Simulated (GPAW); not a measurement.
The system is TiSe2.

```
Se Ti
1.0
     3.53600    0.00000    0.00000
    -1.76800    3.06227    0.00000
     0.00000    0.00000    6.00400
Se Ti
2 1
Cartesian
  1.7680 1.0208 4.4718
  0.0000 2.0415 1.5322
  0.0000 0.0000 0.0000
```

```yaml
Program: GPAW 26.7.0
Task: relaxation of cell and atoms
Functional: PBE
Potentials_or_basis: GPAW PAW data sets (gpaw-data 1.2.1)
Cutoff: 600 eV
Basis: pw
k_mesh: 9 × 9 × 5
Occupations: fermi-dirac, width 0.05 eV
Spin: no spin polarisation
```

At the start: pressure 1.4 GPa; volume 21.67 Å³/atom.

Where does the relaxation end?

Over 13 steps the energy falls by 9.9 meV/atom and the volume is 23.49 Å³/atom (+8.4 %); space group P-3m1 (No. 164, to 0.05 Å).

Step by step:
```tsv
step	energy change (eV)	largest force (eV/Å)	pressure (GPa)	volume (Å³)
1	0.0000	0.1006	1.41	65.01
2	-0.0021	0.0526	1.11	65.19
3	-0.0060	0.0959	0.15	65.81
4	-0.0065	0.1060	0.06	65.92
5	-0.0126	0.1474	-0.53	67.09
6	-0.0186	0.1234	-0.72	68.28
7	-0.0254	0.0301	-0.55	69.82
8	-0.0271	0.0265	-0.32	70.33
9	-0.0277	0.0502	-0.17	70.42
10	-0.0287	0.0735	0.10	70.44
11	-0.0292	0.0595	0.21	70.39
12	-0.0294	0.0226	0.14	70.40
13	-0.0296	0.0032	0.04	70.47
```

Final structure:
```
Se Ti
1.0
     3.53956    0.00000    0.00000
    -1.76978    3.06535    0.00000
     0.00000    0.00000    6.49526
Se Ti
2 1
Cartesian
  1.7698 1.0218 4.9464
  0.0000 2.0436 1.5489
  0.0000 0.0000 0.0000
```

Caveat: the real-space grid changes only in steps as the cell moves; this functional lacks dispersion, which binds the layers, so the pressure and a relaxed spacing across them are unreliable.

Cost: the PBE cell relaxation behind this (3 atoms in its input) needed 9 min (wall time) on one thread of Arm Neoverse V2. The host was shared with other jobs, which can slow a run.
